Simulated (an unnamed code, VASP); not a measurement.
Two plane-wave programs on Mg2Ge

```xyz
3
Lattice="0.0000 3.1890 3.1890 3.1890 0.0000 3.1890 3.1890 3.1890 0.0000" Properties=species:S:1:pos:R:3 pbc="T T T"
Mg    1.5945    1.5945    1.5945
Mg    4.7835    4.7835    4.7835
Ge    0.0000    0.0000    0.0000
```

Alike in both runs: task relaxation of cell and atoms; functional PBEsol; k mesh 10 × 10 × 10; occupations gaussian, width 0.01 eV; no spin polarisation.

```csv
,VASP,unnamed code
version,VASP 6.6.1,unnamed code
potentials or method,"VASP PAW PBE potentials, release 64 (Mg, Ge_d)","scalar-relativistic, plane waves, PAW"
plane-wave cutoff (eV),600,420
valence electrons in the cell,18,34
```

The unnamed code gave:

```
gap on the k mesh at the Fermi level, each at its own relaxed structure (eV) : 0.08
relaxed volume (Å³/atom)                                                     : 21.48
relaxed cell length with the largest relative difference (Å)                 : 4.500
```

Problem. What did VASP give for the same quantities?

Solution. gap on the k mesh at the Fermi level, each at its own relaxed structure (eV): 0.08; relaxed volume (Å³/atom): 21.45; relaxed cell length with the largest relative difference (Å): 4.498.

The two sets of potentials don't hold the same shells in valence.

Caveats: the PAW data sets were made with another functional, which shifts forces and pressure a little (VASP). A k mesh can miss the band edges.

How long it took:

|  | VASP | unnamed code |
| --- | --- | --- |
| wall time | not given | 2.1 s |
| run on | 1 core | 2 threads |
| processor | Intel Xeon Platinum 8488C (Sapphire Rapids) | AMD EPYC 9R45 (Zen 5) |
| launch command | `mpirun -np 1 vasp_std > vasp.out` | `dft run input.yaml --threads 2 --pin off --max-ram 5120MiB --backend cpu --events-out ev --progress --plain --runs-dir out` |

Each run was timed once on a shared host, so it is rough. The unnamed code's time covers its whole relaxation, of 4 steps. The unnamed code was a development build. These times show the scale of the cost.
